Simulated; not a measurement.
# NbN (P-6m2): one cell, many starting occupations, part 2 of 4

Aim: start the open shells of NbN (P-6m2) from different occupation matrices at one fixed cell, and see in which states the SCF ends. Cell and atoms stay fixed.

DFT LDA without U, plane waves, PAW. The steps go on from the part before.

### Step 4. Random orbitals: single harmonics, first filling

Input file input.yaml:

```yaml
crystal:
  lattice:
    - [2.93999649, 0.0, 0.0]
    - [-1.46999825, 2.54611165, 0.0]
    - [0.0, 0.0, 2.7899986]
  atoms:
    - { symbol: Nb, position: [0.0, 0.0, 0.5], spin: 2.0 }
    - { symbol: "N", position: [0.6666666667, 0.3333333333, 0.0] }
basis:
  ecutwfc: 420
  ecutrho_ratio: 4
kpoints:
  mp_grid: { grid: [7, 7, 7] }
hamiltonian:
  xc: lda
  hubbard:
    sites:
      - { site: 0, l: d, u_eff: 0.0, starting_ns: [{ spin: up, occupation_matrix: s0up }, { spin: down, occupation_matrix: s0down }] }
    occupation_matrices:
      s0up:
        matrix:
          - [0.02, 0.0, 0.0, 0.0, 0.0]
          - [0.0, 0.97, 0.0, 0.0, 0.0]
          - [0.0, 0.0, 0.02, 0.0, 0.0]
          - [0.0, 0.0, 0.0, 0.02, 0.0]
          - [0.0, 0.0, 0.0, 0.0, 0.97]
      s0down:
        matrix:
          - [0.02, 0.0, 0.0, 0.0, 0.0]
          - [0.0, 0.02, 0.0, 0.0, 0.0]
          - [0.0, 0.0, 0.02, 0.0, 0.0]
          - [0.0, 0.0, 0.0, 0.02, 0.0]
          - [0.0, 0.0, 0.0, 0.0, 0.02]
    ns_hold: until_converged
scf:
  occupations: { method: gaussian, width: 0.05 }
  lower_state_search: "off"
  max_iter: 150
output:
  forces: true
  stress: true
  eigenvalues: true
  populations: true
  hubbard: { sites: [{ site: 0, l: d }] }
  write_density: true
  write_potential: true
  elf: true
  volumetric_format: npy
magnetization:
  spin_polarized: true
```

The typed matrices put 0.97 on the chosen orbitals and 0.02 on the others, and are held until the SCF converges, then released.

Started as:

```bash
> dft run input.yaml --threads 2 --pin off --max-ram 3072MiB --backend cpu --events-out ev --progress --plain --runs-dir out
```

Output:

```text
Warning: crystal.symmetry: narrowed to the stabiliser of the occupation matrices — unitary ops 12 → 4; lowered by the specified shell (site 0, l: d); largest admitted image defect 3.7e-9, smallest excluded 7.1e-1 — at a splitting's scale: the group the occupation matrices' own texture admits
Warning: RAYON_NUM_THREADS=2 ignored (pool sized by the plan → 2); use --threads N
Nb: projections on atomic orbitals take those of the free atom [Ar 3d10] 4s2 4p6 4d4 5s1, of charge +0.00 (hamiltonian.pseudopotentials.projection_atoms); the dataset's partial waves leave at most 4.9e-6 of an orbital's norm unspanned inside its sphere
N: projections on atomic orbitals take those of the free atom [He] 2s2 2p3, of charge +0.00 (hamiltonian.pseudopotentials.projection_atoms); the dataset's partial waves leave at most 9.3e-9 of an orbital's norm unspanned inside its sphere
Engine: dft, aarch64-unknown-linux-gnu
Pseudopotentials: kind: paw
Pseudopotential: Nb, paw, valence charge 13, recommended cutoff 420 eV (normal), Nb.paw
Pseudopotential: N, paw, valence charge 5, recommended cutoff 420 eV (normal), N.paw
Functional definition: SPW92
  exchange = slater_x
  correlation = pw_c
Crystal: 2 atoms, lattice volume = 20.885 Å³
Basis set: ecut = 420 eV, 405 PW (Γ)
Bands: 14, of which v1, the nominal top of the filled ones, is band 9 counted from 1 (8 counted from 0)
Symmetry: 4 space group operations
k-points: 64 of 343 (time reversal used)
Non-local potential: Nb, projectors of the file, l = 0: 3, l = 1: 2, l = 2: 2, l = 3: 1
Non-local potential: N, projectors of the file, l = 0: 2, l = 1: 2, l = 2: 1
PAW form: soft (Blöchl's): semilocal exchange-correlation on the pseudo side does not see the compensation charge
PAW frozen core: Nb, regenerated for the run's functional, and the local potential with it (the file was generated under x = pbe(κ = 0.804, μ = 0.2195149727645171), c = pbe(β = 0.06672455060314922))
PAW frozen core: N, regenerated for the run's functional, and the local potential with it (the file was generated under x = pbe(κ = 0.804, μ = 0.2195149727645171), c = pbe(β = 0.06672455060314922))
PAW one-centre angular grid: Nb, 590 points (default); XC on 64 Gauss nodes
PAW one-centre angular grid: N, 110 points (default); XC on 64 Gauss nodes
Initial density: superposition of atomic densities (chi_scale 0.1, normalization cell, long waves kept (reshape's long-wave potential 0.00 eV rms))
Starting moments: Σ|m| = 2 μB on 1 of 2 sites
Initial wavefunctions: pseudopotential atomic-orbital guess
Functional: x = slater, c = lda
SCF iter   1: F=—  HF=-4803.765900 eV  |F-HF|=—  |Δ(HF+E_count)|=         —  Δρ=1.39e-1 (↑1.39e-1 ↓1.09e-1)  dr2=1.21e1  dr2_m=5.50e-1  M=2.000 μB ∫|m|=2.001 μB  β_m=0.30  ethr=3.10e-3  ⟨swp⟩=5.2  Hψ=8962  notcnv=0
preconditioner: auto → none  [insulator: Δε(μ)=0.353 eV  Ē_g=16.611 eV  σ=0.050 eV  W_gap=0.75  n_scr=8 (ndim 8)  ℏωp=25.7 eV  f_vac=0.000  D(μ)=0.10/eV (n_scr^D=0)  ε∞_Penn≈3.4]
SCF iter   2: F=—  HF=-4800.168898 eV  |F-HF|=—  |Δ(HF+E_count)|=    3.60e0  Δρ=5.87e-2 (↑5.87e-2 ↓4.67e-2)  dr2=7.18e-1  dr2_m=2.52e-1  M=1.993 μB ∫|m|=1.993 μB  β_m=0.30  ethr=3.10e-3  ⟨swp⟩=3.5  Hψ=4918  notcnv=0  defer=106
SCF iter   3: F=—  HF=-4800.061240 eV  |F-HF|=—  |Δ(HF+E_count)|=   1.08e-1  Δρ=3.88e-2 (↑3.88e-2 ↓3.33e-2)  dr2=1.94e-1  dr2_m=1.26e-1  M=1.959 μB ∫|m|=1.969 μB  β_m=0.30  ethr=3.10e-3  ⟨swp⟩=2.1  Hψ=2865  notcnv=0  defer=108
SCF iter   4: F=—  HF=-4800.042591 eV  |F-HF|=—  |Δ(HF+E_count)|=   1.86e-2  Δρ=1.96e-2 (↑1.96e-2 ↓1.85e-2)  dr2=1.70e-2  dr2_m=6.48e-2  M=1.959 μB ∫|m|=1.971 μB  β_m=0.30  ethr=1.08e-3  ⟨swp⟩=2.4  Hψ=3004  notcnv=0  defer=107
SCF iter   5: F=—  HF=-4800.059175 eV  |F-HF|=—  |Δ(HF+E_count)|=   1.66e-2  Δρ=1.33e-2 (↑1.32e-2 ↓1.33e-2)  dr2=1.41e-3  dr2_m=3.32e-2  M=1.959 μB ∫|m|=1.977 μB  β_m=1.00  ethr=9.44e-5  ⟨swp⟩=2.4  Hψ=3091  notcnv=0  defer=107
SCF iter   6: F=—  HF=-4800.080800 eV  |F-HF|=—  |Δ(HF+E_count)|=   2.16e-2  Δρ=1.26e-3 (↑1.24e-3 ↓1.26e-3)  dr2=2.33e-4  dr2_m=2.54e-4  M=1.960 μB ∫|m|=1.986 μB  β_m=0.30  ethr=7.82e-6  ⟨swp⟩=2.5  Hψ=3591  notcnv=0  defer=105
SCF iter   7: F=—  HF=-4800.080827 eV  |F-HF|=—  |Δ(HF+E_count)|=   2.67e-5  Δρ=8.85e-4 (↑8.85e-4 ↓8.13e-4)  dr2=9.74e-6  dr2_m=1.33e-4  M=1.960 μB ∫|m|=1.987 μB  β_m=0.30  ethr=1.29e-6  ⟨swp⟩=2.5  Hψ=2630  notcnv=0  defer=106
Mixer restart at iter 7: flushing history
spin-set hold released at iteration 7 (site moments contracting): the magnetisation degrees of freedom join the quasi-Newton model from the next iteration; the mixer history was flushed
SCF iter   8: F=—  HF=-4800.080887 eV  |F-HF|=—  |Δ(HF+E_count)|=   5.96e-5  Δρ=6.32e-4 (↑6.32e-4 ↓6.10e-4)  dr2=4.00e-6  dr2_m=7.15e-5  M=1.960 μB ∫|m|=1.987 μB  β_m=0.65  ethr=5.41e-8  ⟨swp⟩=2.0  Hψ=2943  notcnv=0  defer=106
SCF iter   9: F=—  HF=-4800.080972 eV  |F-HF|=—  |Δ(HF+E_count)|=   8.56e-5  Δρ=1.24e-4 (↑1.24e-4 ↓4.90e-5)  dr2=1.25e-6  dr2_m=1.37e-6  M=1.961 μB ∫|m|=1.989 μB  β_m=0.74  ethr=2.22e-8  ⟨swp⟩=3.0  Hψ=3109  notcnv=0  defer=106
[... 15 lines left out ...]
SCF iter  24: F=—  HF=-4819.218375 eV  |F-HF|=—  |Δ(HF+E_count)|=   1.38e-1  Δρ=7.97e-3 (↑4.52e-3 ↓7.97e-3)  dr2=3.84e-2  dr2_m=1.08e-3  M=0.000 μB ∫|m|=0.021 μB  β_m=0.62  ethr=4.46e-11  ⟨swp⟩=7.0  Hψ=8270  notcnv=0  defer=120
SCF iter  25: F=—  HF=-4819.209405 eV  |F-HF|=—  |Δ(HF+E_count)|=   8.97e-3  Δρ=1.88e-3 (↑1.88e-3 ↓1.47e-3)  dr2=4.10e-4  dr2_m=4.04e-4  M=0.000 μB ∫|m|=0.013 μB  β_m=0.68  ethr=4.46e-11  ⟨swp⟩=6.0  Hψ=8037  notcnv=0  defer=119
SCF iter  26: F=—  HF=-4819.209586 eV  |F-HF|=—  |Δ(HF+E_count)|=   1.81e-4  Δρ=6.86e-4 (↑5.66e-4 ↓6.86e-4)  dr2=2.61e-5  dr2_m=6.76e-5  M=0.000 μB ∫|m|=0.005 μB  β_m=0.79  ethr=4.46e-11  ⟨swp⟩=5.4  Hψ=5654  notcnv=0  defer=119
SCF iter  27: F=—  HF=-4819.209625 eV  |F-HF|=—  |Δ(HF+E_count)|=   3.87e-5  Δρ=2.06e-4 (↑1.04e-4 ↓2.06e-4)  dr2=1.13e-5  dr2_m=3.29e-6  M=0.000 μB ∫|m|=0.001 μB  β_m=0.83  ethr=4.46e-11  ⟨swp⟩=4.1  Hψ=4585  notcnv=0  defer=119
SCF iter  28: F=—  HF=-4819.209623 eV  |F-HF|=—  |Δ(HF+E_count)|=   1.22e-6  Δρ=2.77e-5 (↑1.67e-5 ↓2.77e-5)  dr2=2.01e-7  dr2_m=5.81e-8  M=0.000 μB ∫|m|=0.000 μB  β_m=0.81  ethr=4.46e-11  ⟨swp⟩=3.8  Hψ=4153  notcnv=0  defer=119
iter 29 did not close the SCF: its close was put off for a magnetic moment that had not settled (scf_convergence_deferred on its scf_iter line)
SCF iter  29: F=-4819.209623 eV  HF=-4819.209623 eV  |F-HF|=1.28e-9  |Δ(HF+E_count)|=   2.80e-8  Δρ=3.80e-6 (↑3.80e-6 ↓2.48e-6)  dr2=3.01e-9  dr2_m=1.10e-9  M=-0.000 μB ∫|m|=0.000 μB  β_m=0.78  ethr=4.46e-11  ⟨swp⟩=10.2  Hψ=11195  notcnv=0
iter 30 did not close the SCF: its close was put off for a magnetic moment that had not settled (scf_convergence_deferred on its scf_iter line)
SCF iter  30: F=-4819.209623 eV  HF=-4819.209623 eV  |F-HF|=2.27e-11  |Δ(HF+E_count)|=  1.83e-10  Δρ=6.56e-7 (↑6.56e-7 ↓6.34e-7)  dr2=5.45e-11  dr2_m=6.27e-11  M=-0.000 μB ∫|m|=0.000 μB  β_m=0.79  ethr=1.67e-11  ⟨swp⟩=4.3  Hψ=8386  notcnv=0
SCF iter  31: F=-4819.209623 eV  HF=-4819.209623 eV  |F-HF|=2.73e-12  |Δ(HF+E_count)|=  4.91e-11  Δρ=2.02e-7 (↑1.75e-7 ↓2.02e-7)  dr2=4.69e-12  dr2_m=5.57e-12  M=-0.000 μB ∫|m|=0.000 μB  ethr=1.00e-12  ⟨swp⟩=3.8  Hψ=7521  notcnv=0
WARN: the starting moments were not kept: the SCF closed with an absolute magnetisation of 8.7e-7 μB, where they sum to 2 μB in size (1 site). That is at most 0.1 of that sum. Measured as dr2_m measures the in/out step, that magnetisation stands 1.9e-13 eV from none, at or under the dr2_threshold of 1.0e-7 eV: it is no larger than a step whose dr2_m would equal this threshold. The system may hold no moment; this SCF shows only that its start led to no more than that. To try another start: raise the starting moments (crystal.atoms[].spin, magnetization.per_species, magnetization.initial_magnetization, or on a non-collinear deck that types none of these the spinor_matrix: blocks that start its atoms; where the total moment is fixed, keep their sum and leave initial_magnetization as it is; typed ones take the place of any that the run laid by itself, positive ones on a crystal's lanthanoids without a Hubbard term where scf.initial_density.shell_occupations: [] is typed) or, if the notice of its spin-set hold's release reads "site moments contracting" or "site moments show no strong build", lengthen the hold (scf.mixing.spin_hold: { on: { confirm: 4 } }). Each may lead to a state that holds a moment. A second SCF, from the converged charge density, with the starting moments and any scf.initial_density.shell_occupations laid on it anew, would have followed, and was not run: the deck does not ask for one (magnetization.retry_lost_moments is false, the default). To let it run, set magnetization.retry_lost_moments: true and run the deck again, where that key's refused combinations let it; where memory then withholds it, that run's warning says so.
WARN: hamiltonian.hubbard: on 2 of 2 specified blocks the occupation matrix of this SCF's result fails the test of the specified filling. At site 0 ↑ (sites count from 0 in the list of atoms of the cell that this SCF solves) the least filled combination of the orbitals specified full has occupation 0.304, and the fullest combination of the orbitals specified empty has occupation 0.507; the filling counts as kept where the first is at least 0.75 and exceeds the second by more than 0.25. The same holds at site 0 ↓. The state of this SCF's result may not hold the specified filling, though these bounds can also misjudge a state that does. This warning does not say which state is lower in energy, or whether the specified filling is a self-consistent state at all; see hamiltonian.hubbard.sites[].starting_ns, Limitations, and scf.initial_density.shell_occupations in the input reference
SCF 1 converged in 31 iterations: F = -4819.209623 eV  dr2 = 4.69e-12
SCF converged after 31 iterations
Magnetization: -0.0000 μB (9.0000 up, 9.0000 down)
Absolute magnetization: 0.0000 μB (∫|ρ↑−ρ↓|, with the PAW one-centre terms)
Spin contamination: 0.0000 ħ² per cell (⟨S²⟩ above its minimum at these occupations)
Per-site moments (μB) at R_I (Å): [(7.671012059871492e-8, 0.9063007235404704), (1.5957073795591367e-9, 0.9063007235404704)]
Free energy (F): -4819.209623 eV
Harris-Foulkes:  -4819.209623 eV  (|F-HF|=2.73e-12)
Internal energy: -4819.209622 eV  (E = F + TS)
E sigma→0 (E₀):  -4819.209623 eV
Entropy (-TS):   -0.000001 eV (-0.001 meV/atom)
Fermi energy:    19.712303 eV
--- Per-component energies (eV) ---
  E_band       = -10.835635
  E_kinetic    = 530.459601
  E_local      = -732.386361  (includes V_loc(G=0)·N_el)
  E_nonlocal   = 169.120427
  E_hartree    = 221.981971
  E_xc         = -236.280766
  E_vxc        = -291.751205  (∫ρ·V_xc dr)
  E_paw        = -3082.649925  (= ΣΔE_a)
  E_vpaw       = -130.242125  (= ΣTr[D̂ρ^β])
  E_aug_tail   = 0.000100  (compensation charges beyond the density's cutoff)
  E_ewald      = -1689.960407
  E_core_change = 0.505738  (= ΣΔE_core)
  E_smearing   = -0.000001  (= −TS)
  E_closure    = 0.000000  (closes the sum)
  Σ components = -4819.209623   (vs F -4819.209623, Δ=0.00e0)
--- Specified on-site occupations, and those of the state reported ---
  electrons in the specified blocks: 2.1000 specified, 3.9706 found
  site 0 (l=d) ↑: largest change of an orbital's occupation 0.6664; electrons 2.0000 specified, 1.9853 found; spectral distance 0.9131
  site 0 (l=d) ↓: largest change of an orbital's occupation 0.4869; electrons 0.1000 specified, 1.9853 found; spectral distance 0.8622
--- Forces (eV/Å), atoms counted from 1 ---
  atom   1  Nb    -0.00000000     0.00000078    -0.00000000
  atom   2  N      0.00000000    -0.00000151    -0.00000000
  max |Σ_I F_I| component: 7.32e-7 eV/Å
--- Stress (GPa, compression-positive) ---
       -2.926099      -0.000000       0.000000
       -0.000000      -2.926076      -0.000000
        0.000000      -0.000000      13.653673
  P = ⅓ Tr σ = 2.6005 GPa (26.005 kbar)
--- Band table (eV; the first three rows and the last of 128) ---
  k-point 0 ↑: bands = ["-35.6978", "-11.3686", "-11.2504", "-11.2504", "2.8915", "14.9966", "14.9966", "15.6060", "17.3616", "23.0140", "23.0140", "23.1194", "23.2811", "23.2811"]
  k-point 1 ↑: bands = ["-35.6680", "-11.6647", "-11.2249", "-11.2249", "3.3176", "14.8677", "15.1632", "15.1632", "18.0492", "21.2807", "21.2807", "23.6600", "24.2205", "24.2205"]
  k-point 2 ↑: bands = ["-35.6001", "-12.2847", "-11.1671", "-11.1671", "4.3329", "13.1626", "15.5295", "15.5295", "19.8373", "19.8373", "20.0775", "23.6918", "23.6918", "25.0193"]
  k-point 63 ↓: bands = ["-35.4025", "-12.4277", "-12.0233", "-11.4388", "4.5281", "12.7514", "13.2195", "15.5064", "18.7925", "23.0645", "23.3406", "24.4579", "25.9445", "31.0912"]
Occupation matrices written to <dir>
--- Löwdin populations: 2 sites ---
  site symbol       q [e]    m [muB]
     0     Nb     12.3651     0.0000
     1      N      5.5619     0.0000
  spilling = 0.004058 (of n_electrons = 18.000000)
--- Occupation matrices: 1 shell (run DFT+U table (all-electron-ortho-atomic); ε = 2.00e-2, provisional) ---
  Nb0 d_4D: site group D3h (-6m2)
  Nb0 d_4D up     Tr n = 1.9853  λ = 0.304 0.304 0.436 0.436 0.507  [2× xz 0.50 E''(1.00) | 2× x2-y2 0.50 E'(1.00) | z2 1.00 A1'(1.00)]
  Nb0 d_4D dn     Tr n = 1.9853  λ = 0.304 0.304 0.436 0.436 0.507  [2× xz 0.50 E''(1.00) | 2× x2-y2 0.50 E'(1.00) | z2 1.00 A1'(1.00)]
  specified occupation → Nb0 d_4D up: matrix, ‖Δ‖_F = 1.1045, Tr Δ = +0.0147, displaced = 1.1934, d_λ = 0.9131; orbital distance = 1.5811
  specified occupation → Nb0 d_4D dn: matrix, ‖Δ‖_F = 0.8622, Tr Δ = -1.8853, displaced = 0.9427, d_λ = 0.8622; orbital distance = 0.0000
  Tr n, λ and their labels are of the run-group-symmetrised matrices; stabiliser: 24 of 24 elements of G0×{1,Θ} (closed), max defect 5.0e-7 at τ = 4.2e-3
```

It took 9 s on 2 threads of Arm Neoverse V2, shared host; peak memory 0.31 GiB.

It ends with no gap, pressure 2.6 GPa, no moment over 0.05 μB in any sphere, largest force component 0.00 eV/Å, 4 symmetry operations imposed. The program reports that the typed filling wasn't kept.

The shells' filling, with natural orbitals sorted by occupation:

```csv
shell,channel,electrons,over 0.8,0.2 to 0.8,under 0.2
Nb 4d (atom 1),up,1.99,0,5,0
Nb 4d (atom 1),down,1.99,0,5,0
```

Density in a lattice plane of the grid's cell (edges 2.94 and 2.79 Å, at 0.000 of the third edge), which holds Nb.

Ten even steps from ' ' (0.29 e/Å³) to '@' (5.11 e/Å³):
```
                                                
                                                
......                                      ....
----::....                              ....::--
**++++==::..                          ..::==++++
@@%%##**==--..                      ..--==**##%%
@@@@@@%%**==::..                  ..::==**%%@@@@
@@@@@@@@##++--..                  ..--++##@@@@@@
%%@@@@@@%%**--::                  ::--**%%@@@@@@
@@@@@@@@##++--..                  ..--++##@@@@@@
@@@@@@%%**==::..                  ..::==**%%@@@@
@@%%##**==--..                      ..--==**##%%
**++++==::..                          ..::==++++
----::....                              ....::--
......                                      ....
                                                
                                                
                                                
```
Columns run along the first of these edges and rows up along the second, over one cell in 24 and 18 even steps from the bottom left corner. Atoms in the plane (fractional): Nb at (1.00, 0.50).

ELF in the same plane.

Ten even steps from ' ' (0.04) to '@' (0.80):
```
::::::::::::--++**####%%%%%%####**++--::::::::::
----::::::::::--++**##########**++--::::::::::--
++++==--::....::--==++******++==--::....::--==++
%%%%##++==::....::--==++++++==--::....::==++##%%
@@@@@@%%**==::....::::------::::....::==**%%@@@@
@@@@@@@@%%##==--....::::::::::....--==##%%@@@@@@
**####%%@@%%**==::::::::::::::::::==**%%@@%%####
::==++%%@@@@##++--::::::::::::::--++##@@@@%%++==
  ..==##@@@@%%**--::::::::::::::--**%%@@@@##==..
::==++%%@@@@##++--::::::::::::::--++##@@@@%%++==
**####%%@@%%**==::::::::::::::::::==**%%@@%%####
@@@@@@@@%%##==--....::::::::::....--==##%%@@@@@@
@@@@@@%%**==::....::::------::::....::==**%%@@@@
%%%%##++==::....::--==++++++==--::....::==++##%%
++++==--::....::--==++******++==--::....::--==++
----::::::::::--++**##########**++--::::::::::--
::::::::::::--++**####%%%%%%####**++--::::::::::
::::::::::--==++**##%%%%%%%%%%##**++==--::::::::
```
Columns run along the first of these edges and rows up along the second, over one cell in 24 and 18 even steps from the bottom left corner. Atoms in the plane (fractional): Nb at (1.00, 0.50).

Both are smooth fields of the valence electrons: close to the nuclei they are not physical.

The highest ELF values outside the cores: 0.83 in the shell around N, 0.7 Å from N; 0.73 between the atoms, 1.7 Å from Nb.

ELF in the plane through atom 1 (Nb) and two of its nearest N neighbours, 7.2 Å on a side, that atom in the middle and its first bond to the right.

Ten even steps from '0' (0.04) to '9' (0.82):
```
7762258998411233200000289
0112222222113453100000387
0112588851169998510132379
0002885793388459842477434
0103873694398239942478620
2443689972379999621344310
5785222322223454211332100
4675200122366520147886300
2332000103898982389789731
4431000003860693497138843
9985101224898983399789732
5698324764356632357886311
1398435785200122233211125
9996223443100112799861279
5542112321000004963783497
4101478862001114975893498
9723898896213544688852379
7934960498435885211122222
9824997897324664100112677
```
Atoms in the plane (Å from the middle): N (-3.5, -1.1), N (-1.7, -3.2), Nb (-1.8, 2.2), Nb (0.0, 0.0), N (0.4, 2.2), Nb (1.8, -2.2), N (2.2, 0.0).

[end of part 2 of 4]
